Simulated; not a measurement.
## Vacancy hop by nudged elastic band: ZrCl

Input:

```yaml
crystal:
  lattice:
    - [3.42680193, 5.93539505, 1.1e-07]
    - [-3.42680193, 5.93539505, 1.1e-07]
    - [0.0, -1.97846518, 8.93046596]
  atoms:
    - { symbol: Cl, position: [0.18938476, 0.18471165, 0.1133846] }
    - { symbol: Cl, position: [0.31802565, 0.31182022, 0.88807422] }
    - { symbol: Zr, position: [0.0616789, 0.06899992, 0.38429392] }
    - { symbol: Zr, position: [0.44196926, 0.43567565, 0.61894942] }
    - { symbol: Cl, position: [0.18390966, 0.68518762, 0.10985633] }
    - { symbol: Cl, position: [0.31861178, 0.80931705, 0.89152504] }
    - { symbol: Zr, position: [0.05973782, 0.56930032, 0.37993799] }
    - { symbol: Zr, position: [0.44122496, 0.93394198, 0.61733355] }
    - { symbol: Cl, position: [0.81644927, 0.3114365, 0.88689954] }
    - { symbol: Zr, position: [0.55800551, 0.06390099, 0.38075908] }
    - { symbol: Zr, position: [0.93607233, 0.43162624, 0.6140055] }
    - { symbol: Cl, position: [0.68945283, 0.68360826, 0.11489792] }
    - { symbol: Cl, position: [0.81400526, 0.82006074, 0.88863939] }
    - { symbol: Zr, position: [0.5623626, 0.56610667, 0.3891259] }
    - { symbol: Zr, position: [0.93274033, 0.93686554, 0.61609424] }
kpoints:
  mp_grid: { grid: [3, 3, 2] }
magnetization:
  spin_polarized: false
scf:
  occupations: { method: fermi_dirac, width: 0.05 }
hamiltonian:
  pseudopotentials: { kind: paw }
  xc: pbe
basis:
  ecutwfc: 420
neb:
  images: 3
  relax_end_points: true
  climbing: true
  f_tol: 0.05
  max_iterations: 40
  order_check: false
  final_atoms:
    - { symbol: Cl, position: [0.18938476, 0.18471165, 0.1133846] }
    - { symbol: Cl, position: [0.31802565, 0.31182022, 0.88807422] }
    - { symbol: Zr, position: [0.0616789, 0.06899992, 0.38429392] }
    - { symbol: Zr, position: [0.44196926, 0.43567565, 0.61894942] }
    - { symbol: Cl, position: [0.68466391, 0.1895811, 0.11419555] }
    - { symbol: Cl, position: [0.31861178, 0.80931705, 0.89152504] }
    - { symbol: Zr, position: [0.05973782, 0.56930032, 0.37993799] }
    - { symbol: Zr, position: [0.44122496, 0.93394198, 0.61733355] }
    - { symbol: Cl, position: [0.81644927, 0.3114365, 0.88689954] }
    - { symbol: Zr, position: [0.55800551, 0.06390099, 0.38075908] }
    - { symbol: Zr, position: [0.93607233, 0.43162624, 0.6140055] }
    - { symbol: Cl, position: [0.68945283, 0.68360826, 0.11489792] }
    - { symbol: Cl, position: [0.81400526, 0.82006074, 0.88863939] }
    - { symbol: Zr, position: [0.5623626, 0.56610667, 0.3891259] }
    - { symbol: Zr, position: [0.93274033, 0.93686554, 0.61609424] }
```

The command:

```bash
dft run input.yaml --threads 4 --pin off --max-ram 8192MiB --backend cpu --events-out ev --progress --plain --runs-dir out
```

Origin of the cell: a database entry, scaled a little.

The cell is 2×2×1 cells of ZrCl with one Cl taken out; atom 5 (Cl) hops into the empty site, 3.42 Å away before the end points are relaxed. All atoms were shaken by about 0.02 Å first.

Output (shortened):

```
SCF iter   1: F=—  HF=-41033.347632 eV  Δρ=4.53e-3  dr2=8.66e-2  defer=1
SCF iter   2: F=—  HF=-41033.363333 eV  Δρ=2.15e-3  dr2=6.18e-2  defer=21
SCF iter   3: F=—  HF=-41033.356416 eV  Δρ=1.14e-3  dr2=1.49e-2  defer=21
[… 4 lines left out …]
SCF iter   8: F=—  HF=-41033.354184 eV  Δρ=9.37e-6  dr2=5.47e-7  defer=21
SCF iter   9: F=—  HF=-41033.354184 eV  Δρ=4.59e-6  dr2=1.62e-7
SCF iter  10: F=-41033.354184 eV  HF=-41033.354184 eV  Δρ=2.19e-6  dr2=3.39e-8
NEB iter   1: max|band force component| = 1.162e1 eV/Å  barrier→ = 3.8332 eV  barrier← = 3.8332 eV  Δτ_max = 0.1968 Å  (57 SCF iters)
NEB iter   2: max|band force component| = 4.165e0 eV/Å  barrier→ = 2.2930 eV  barrier← = 2.2930 eV  Δτ_max = 0.1499 Å  (37 SCF iters)
NEB iter   3: max|band force component| = 1.856e0 eV/Å  barrier→ = 1.4586 eV  barrier← = 1.4586 eV  Δτ_max = 0.2000 Å  (39 SCF iters)
NEB iter   4: max|band force component| = 9.804e-1 eV/Å  barrier→ = 1.2102 eV  barrier← = 1.2102 eV  Δτ_max = 0.0733 Å  (34 SCF iters)
NEB iter   5: max|band force component| = 4.403e-1 eV/Å  barrier→ = 1.1217 eV  barrier← = 1.1217 eV  CI = image 2  Δτ_max = 0.0955 Å  (28 SCF iters)
NEB iter   6: max|band force component| = 2.258e-1 eV/Å  barrier→ = 1.0825 eV  barrier← = 1.0825 eV  CI = image 2  Δτ_max = 0.0863 Å  (28 SCF iters)
NEB iter   7: max|band force component| = 2.074e-1 eV/Å  barrier→ = 1.0627 eV  barrier← = 1.0627 eV  CI = image 2  Δτ_max = 0.0517 Å  (28 SCF iters)
NEB iter   8: max|band force component| = 1.150e-1 eV/Å  barrier→ = 1.0576 eV  barrier← = 1.0576 eV  CI = image 2  Δτ_max = 0.0131 Å  (25 SCF iters)
NEB iter   9: max|band force component| = 5.309e-2 eV/Å  barrier→ = 1.0560 eV  barrier← = 1.0560 eV  CI = image 2  Δτ_max = 0.0116 Å  (25 SCF iters)
NEB iter  10: max|band force component| = 1.687e-2 eV/Å  barrier→ = 1.0551 eV  barrier← = 1.0551 eV  CI = image 2  Δτ_max = 0.0000 Å  (22 SCF iters)
--- NEB band (5 images, 10 band iterations, 323 SCF iterations, 120 more in tests of the images' electronic states and relaxations of end points) ---
  forward barrier  = 1.055093 eV
  backward barrier = 1.055087 eV
  lagrangian_above_aufbau_ev (what the smearing adds, to first order; not taken off the barriers): saddle image -0.030049 eV, end points -0.053204 and -0.053220 eV
  climbing image's point = of an order that was not read
  energies are F+E_penalty+E_count in eV, relative to image 0
  image     s (Å)  Δ vs image 0  max|band force component| (eV/Å)
      0    0.0000      0.000000                                 —
      1    0.9463      0.653514                          6.440e-3
  *   2    1.8927      1.055093                          1.687e-2
      3    2.8387      0.653312                          6.458e-3
      4    3.7847      0.000005                                 —
```

The converged band:

| image | path over all atoms (Å) | ΔF (eV) | Cl x | y | z (Å) |
| --- | --- | --- | --- | --- | --- |
| 0 | 0.00 | 0.000 | -1.71 | 4.96 | 1.61 |
| 1 | 0.95 | 0.654 | -0.86 | 4.71 | 1.44 |
| 2 | 1.89 | 1.055 | 0.00 | 4.45 | 1.44 |
| 3 | 2.84 | 0.653 | 0.87 | 4.72 | 1.44 |
| 4 | 3.78 | 0.000 | 1.72 | 4.97 | 1.61 |

Relaxed start, forces in eV/Å:

```xyz
15
Lattice="3.427 5.935 0.000 -3.427 5.935 0.000 0.000 -1.978 8.930" Properties=species:S:1:pos:R:3:forces:R:3 pbc="T T T" image=0
Cl    0.016    1.971    1.608    0.000    0.001    0.000
Cl    0.031    1.969    7.421    0.000    0.000    0.000
Zr   -0.067   -0.038    3.318    0.000    0.000    0.000
Zr   -0.007    3.952    5.700    0.001   -0.001    0.000
Cl   -1.711    4.965    1.607    0.000   -0.001    0.000
Cl   -1.711    4.976    7.412    0.000    0.000    0.000
Zr   -1.711    2.969    3.326    0.000    0.000   -0.001
Zr   -1.711    6.928    5.607    0.000    0.001    0.001
Cl    1.716    4.943    7.431    0.000    0.000    0.000
Zr    1.716    3.049    3.315    0.000    0.000    0.000
Zr    1.716    6.939    5.705    0.001    0.000    0.001
Cl   -0.011    7.907    1.608    0.001    0.001    0.000
Cl   -0.026    7.905    7.421    0.000    0.000    0.000
Zr    0.072    5.898    3.318    0.000    0.000    0.000
Zr    0.012    9.888    5.700   -0.001    0.000   -0.001
```

Highest image (2), forces in eV/Å:

```xyz
15
Lattice="3.427 5.935 0.000 -3.427 5.935 0.000 0.000 -1.978 8.930" Properties=species:S:1:pos:R:3:forces:R:3 pbc="T T T" image=2
Cl    0.002    1.499    1.610    0.000   -0.009    0.003
Cl    0.002    2.057    7.363    0.000    0.002    0.002
Zr    0.002   -0.063    3.511    0.000    0.010   -0.007
Zr    0.002    4.059    5.670    0.000   -0.006   -0.006
Cl    0.002    4.452    1.439    0.000    0.013    0.004
Cl   -1.713    5.010    7.434    0.002    0.002    0.000
Zr   -1.667    3.127    3.259    0.008    0.005    0.005
Zr   -1.721    7.008    5.696   -0.003   -0.001    0.000
Cl    1.718    5.010    7.434   -0.002    0.002    0.000
Zr    1.671    3.127    3.259   -0.008    0.005    0.005
Zr    1.726    7.008    5.696    0.003   -0.001    0.000
Cl    0.002    8.058    1.555    0.000   -0.004    0.000
Cl    0.002    7.945    7.489    0.000   -0.001   -0.001
Zr    0.002    6.061    3.353    0.000   -0.017   -0.012
Zr    0.002    9.873    5.746    0.000   -0.001    0.008
```

Relaxed end, forces in eV/Å:

```xyz
15
Lattice="3.427 5.935 0.000 -3.427 5.935 0.000 0.000 -1.978 8.930" Properties=species:S:1:pos:R:3:forces:R:3 pbc="T T T" image=4
Cl   -0.011    1.973    1.610   -0.002   -0.002    0.000
Cl   -0.027    1.971    7.424    0.000    0.000    0.000
Zr    0.071   -0.036    3.320    0.002   -0.002   -0.001
Zr    0.012    3.953    5.702   -0.002    0.002    0.002
Cl    1.715    4.965    1.609    0.000    0.003    0.001
Cl   -1.712    4.944    7.434    0.000    0.000   -0.003
Zr   -1.712    3.051    3.318   -0.001    0.002   -0.002
Zr   -1.712    6.941    5.707    0.000   -0.002    0.003
Cl    1.715    4.978    7.414    0.000   -0.001   -0.002
Zr    1.715    2.970    3.329    0.000    0.002   -0.001
Zr    1.715    6.930    5.610    0.000   -0.001    0.003
Cl    0.015    7.909    1.610    0.003   -0.001   -0.001
Cl    0.030    7.906    7.424    0.000    0.000    0.000
Zr   -0.068    5.899    3.320   -0.002   -0.002   -0.001
Zr   -0.008    9.889    5.702    0.001    0.002    0.002
```

Barrier of this path: 1.06 eV forwards, 1.06 eV backwards, after 10 band iterations.

Caveats: no moments, though an odd count or open d shells may carry them; the k mesh is coarse if the cell is a metal; a small cell with a neutral vacancy and no spin, whose shape can make like sites unlike; the cell is held at a rescaled volume, and strain moves barriers; the hop was drawn among near neighbours and need not be the easiest path; few images and a loose tolerance, and neither the top nor the ends were tested for their order.

It ran for 7.5 min on 4 threads of Arm Neoverse V2, with other jobs on the host, peak memory 1.9 GiB, from the program's own first density.
